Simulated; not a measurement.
**GeS2: tests of the settings**

One table from this session's results is given with a row withheld; the runs are named, their logs left out.

Computed with an electronic-structure code (DFT PBE, scalar-relativistic, plane waves, PAW, unless a step's input says otherwise).

### The starting structure

It takes space group P4_2/nmc (No. 137, tetragonal). Conventional cell: a = 3.487 Å, b = 3.487 Å, c = 11.380 Å, α = 90.00°, β = 90.00°, γ = 90.00°. Around Ge (site symmetry -4m2) lie 4 S at 2.24 Å. S (site symmetry 2mm) is surrounded by 2 Ge at 2.24 Å.

As a file:

```
Ge S
1.0
     3.48735    0.00000    0.00000
     0.00000    3.48735    0.00000
     0.00000    0.00000   11.38043
Ge S
2 4
Direct
  0.00000 0.00000 0.50000
  0.50000 0.50000 0.00000
  0.00000 0.50000 0.87654
  0.00000 0.50000 0.37654
  0.50000 0.00000 0.62346
  0.50000 0.00000 0.12346
```

The structure comes from the Materials Project (structure only); it is used as listed.

The first run:

The input, input.yaml:

```yaml
crystal:
  lattice:
    - [3.48734955, 0.0, 0.0]
    - [0.0, 3.48734955, 0.0]
    - [0.0, 0.0, 11.38042621]
  atoms:
    - { symbol: Ge, position: [0.0, 0.0, 0.5] }
    - { symbol: Ge, position: [0.5, 0.5, 0.0] }
    - { symbol: S, position: [0.0, 0.5, 0.87654366] }
    - { symbol: S, position: [0.0, 0.5, 0.37654366] }
    - { symbol: S, position: [0.5, 0.0, 0.62345634] }
    - { symbol: S, position: [0.5, 0.0, 0.12345634] }
basis:
  ecutwfc: 420
kpoints:
  mp_grid: { grid: [6, 6, 2] }
hamiltonian:
  xc: pbe
scf:
  occupations: { method: gaussian, width: 0.1 }
output:
  forces: true
  stress: true
  eigenvalues: true
```

Command:

```console
dft run input.yaml --threads 1 --pin off --max-ram 2560MiB --backend cpu --events-out ev --progress --plain --runs-dir out
```

Among the steps run: A first look at the start; The base run; Plane-wave cutoff: 150 eV; Plane-wave cutoff: 200 eV; Plane-wave cutoff: 250 eV; Plane-wave cutoff set to 300 eV; Plane-wave cutoff set to 350 eV; Plane-wave cutoff: 380 eV; Plane-wave cutoff set to 460 eV; Plane-wave cutoff: 520 eV; Plane-wave cutoff set to 600 eV; Plane-wave cutoff: 700 eV; Plane-wave cutoff: 850 eV.

One table of the session follows, with a row left open; its other results are not shown here.

It belongs to the step «The sweep of the plane-wave cutoff side by side». 

| cutoff (eV) | ΔE (meV/atom) | pressure (GPa) | largest change of a force component (eV/Å) | gap on the mesh (eV) |
| --- | --- | --- | --- | --- |
| 150 | 16363 | -4.63 | 0.732 | 0.629 |
| 200 | 3040 | 3.55 | 0.087 | 1.032 |
| 250 | 460 | 2.28 | 0.033 | 1.128 |
| 300 | 53.2 | 2.55 | 0.006 | 1.132 |
| 350 | 4.64 | 2.53 | 0.003 | 1.132 |
| 380 | 1.42 | 2.52 | 0.001 | 1.131 |
| 420 | 0.74 | 2.52 | 0.000 | 1.132 |
| 460 | ? | ? | ? | ? |
| 520 | 0.16 | 2.52 | 0.000 | 1.132 |
| 600 | 0.07 | 2.52 | 0.000 | 1.132 |
| 700 | 0.05 | 2.52 | 0.000 | 1.132 |
| 850 | 0.00 | 2.52 | 0.000 | 1.132 |

Estimate the missing values for cutoff (eV) = 460.

Worked estimate for «ΔE (meV/atom)». A straight line through the neighbours (420, 0.74) and (520, 0.16) gives 0.74 + (0.16 − 0.74) × (460 − 420) / (520 − 420) = 0.51; a parabola fitted to 4 rows on both sides gives 0.44.

**Answer.** ΔE (meV/atom): 0.45; pressure (GPa): 2.52; largest change of a force component (eV/Å): 0.000; gap on the mesh (eV): 1.132. In «ΔE (meV/atom)» the line misses by +0.06 and the parabola by -0.01.

Caveats from the session: The listed cell is far from this method's equilibrium (2.5 GPa, forces up to 0.31 eV/Å), so its values are not those of the relaxed crystal. The settings are coarse, so take the values as rough. Warnings in the runs' records: cutoff below recommended.

Run times: 13 of the runs behind this (PBE single point; inputs of 6 atoms) took 2.2 to 21 s of wall time each (median 6.2 s), on one thread of Intel Xeon 6975P-C (Granite Rapids) or Intel Xeon Platinum 8488C (Sapphire Rapids). The hosts were shared with other jobs. The program was a development build.
